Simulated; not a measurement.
Computed with DFT PBE, scalar-relativistic, plane waves, PAW.

Plane waves to 420 eV, a k mesh through Γ of 10×10×10 on the computed 2-atom cell and Gaussian smearing (0.10 eV); no spin polarisation.

Structure with the computed forces (eV/Å) in the last three columns:

```xyz
2
Lattice="-0.1681 3.2726 3.1988 3.0174 -0.0234 3.0541 2.9958 3.1062 -0.0017" Properties=species:S:1:pos:R:3:forces:R:3 pbc="T T T" pressure_GPa=2.64
Sb    2.9110    3.1555    3.1788    0.0560    0.0690   -0.2660
Pb    0.0116    0.0222   -0.0532   -0.0560   -0.0690    0.2660
```

Stress tensor (GPa, compression positive):

```
 3.90  0.23  0.22
 0.23  0.74 -0.15
 0.22 -0.15  3.27
```

Spin–orbit coupling is left out, which can shift energies with elements as heavy as these.

The PBE single point behind this (2 atoms in its input) took 2 min of wall time on one thread (processor not recorded). The program was a development build.
